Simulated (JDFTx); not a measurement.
Wanted: the native input for a JDFTx 1.7.0 (patched build) run.

```yaml
Task: single point
Functional: PBEsol
Potentials_or_basis: PseudoDojo-SR-PBEsol-0.4.1-standard with smoothed tails
Cutoff: 1088 eV
Density_cutoff: 8708 eV
k_mesh: 8 × 8 × 8
Occupations: fermi-dirac, width 0.05 eV
Spin: no spin polarisation
Local_potential_set_to_-Z/r_beyond: 6 bohr
Bands: 21
Density_cutoff_over_wavefunction_cutoff: 8
Max_SCF_steps: 100
SCF_threshold_on_the_energy: 1e-09 Ha
Solver_of_the_electrons: scf
Further_solve_for_the_empty_bands: yes
```

SnSb (Stistaite):

```
Sb Sn
1.0
     2.15341    1.24327    3.57375
    -2.15341    1.24327    3.57375
     0.00000   -2.48655    3.57375
Sb Sn
1 1
Direct
  0.50000 0.50000 0.50000
  0.00000 0.00000 0.00000
```

The input as run:

SnSb.in

```
lattice \
    4.0693639815    -4.0693639815     0.0000000000 \
    2.3494483902     2.3494483902    -4.6988967803 \
    6.7534038148     6.7534038148     6.7534038148
coords-type Lattice
ion Sb     0.5000000000     0.5000000000     0.5000000000 1
ion Sn     0.0000000000     0.0000000000     0.0000000000 1

ion-species pseudo/Sb.upf
ion-species pseudo/Sn.upf
elec-cutoff 40 320
elec-ex-corr gga-PBEsol
kpoint-folding 8 8 8
elec-smearing Fermi 0.0018374661
elec-n-bands 21
electronic-SCF nIterations 100 energyDiffThreshold 1e-09
electronic-minimize nIterations 30 energyDiffThreshold 1e-7
converge-empty-states yes
forces-output-coords Cartesian

dump-name run.$VAR
dump End Ecomponents EigStats BandEigs Kpoints Forces Stress
```

Potentials or basis: PseudoDojo-SR-PBEsol-0.4.1-standard with smoothed tails.

The run is started by

```console
$ jdftx -c 1 -i SnSb.in -o SnSb.out
```

It gave:

| Item | Value |
| --- | --- |
| Pressure | -1.0 GPa |
| Band gap on the k mesh | none (metal or under the smearing width) |

It took 2.3 min on 1 thread of Intel(R) Xeon(R) 6975P-C (Granite Rapids), with other jobs on the host, peak memory 0.34 GiB.
